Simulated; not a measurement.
## Two inputs for MgH12Cl2O6

Cell: a computed structure from the Materials Project (it need not be an observed phase), atoms as given.

Space group C2/m (No. 12); a = 9.9359, b = 7.1411, c = 6.1098 Å, β = 93.90°.

| site | Wyckoff | site symmetry | x | y | z |
| --- | --- | --- | --- | --- | --- |
| Mg | 2a | 2/m | 0.0000 | 0.0000 | 0.0000 |
| H2 | 4i | m | 0.2387 | 0.0000 | 0.2611 |
| H4 | 4i | m | 0.2714 | 0.0000 | 0.0067 |
| H6 | 8j | 1 | 0.5222 | 0.1986 | 0.2797 |
| H10 | 8j | 1 | 0.3823 | 0.3018 | 0.3173 |
| Cl | 4i | m | 0.3176 | 0.0000 | 0.6124 |
| O16 | 4i | m | 0.1995 | 0.0000 | 0.1092 |
| O18 | 8j | 1 | 0.4575 | 0.2935 | 0.2213 |

One atom of each set is listed; the run and its k-mesh use a cell of 21 atoms with edges of 6.12, 6.12, 6.11 Å.

Reference run. Computed with an electronic-structure code: DFT, PBE, plane waves and PAW, scalar-relativistic, 420 eV cutoff, Γ-centred 4×4×4 k-points, Fermi–Dirac smearing 0.02 eV.

(1) The input is changed as follows: `kpoints.mp_grid.grid`: [4, 4, 4] → [1, 1, 1]; `scf.max_iter`: not typed → 60. What happens to V_zz (10²¹ V/m²) and η?

Results:

(1) 

| site | V_zz reference | η reference | V_zz changed | η changed |
| --- | --- | --- | --- | --- |
| Mg | 0.20 | 0.56 | 0.076 | 0.53 |
| H2 | 3.62 | 0.14 | 3.60 | 0.14 |
| H4 | 3.77 | 0.13 | 3.76 | 0.14 |
| H6 | 3.53 | 0.13 | 3.51 | 0.13 |
| H10 | 3.74 | 0.12 | 3.73 | 0.12 |
| Cl | 2.23 | 0.01 | 1.89 | 0.32 |
| O16 | -15.79 | 0.74 | -15.81 | 0.62 |
| O18 | -15.24 | 0.76 | -15.35 | 0.62 |

The largest change of V_zz is on Cl, from 2.23 to 1.89. The whole tensor moves most on O18, by 1.16 along its most changed direction. In per cent, |V_zz| changes by -1 to 0 on H, -15 on Cl, 0 to +1 on O (all sites that start above 0.5). Where |V_zz| stays above 0.1, η moves most on Cl, from 0.01 to 0.32. At these positions the changed run has forces up to 0.8 eV/Å, so its atoms aren't at their own equilibrium. SCF iterations: 7 and 7. The changed input holds the Γ point alone as its k-mesh, so its numbers aren't properties of the crystal.

On the reference run: The largest force is 0.3 eV/Å, so the atoms aren't at the calculated equilibrium and relaxing them would move these values. The lattice is static: at room temperature water may turn and average the couplings of its hydrogen.

Cost: of two timed runs behind this (inputs of 21 atoms), the shorter needed 5.2 s of wall time and the longer 25 s, on one thread of Intel Xeon Platinum 8259CL (Skylake/Cascade Lake). Launch command: `dft run input.yaml --threads 1 --pin off --max-ram 2560MiB --backend cpu --events-out ev --progress --plain --runs-dir out`. The hosts were shared, and the program was a development build.
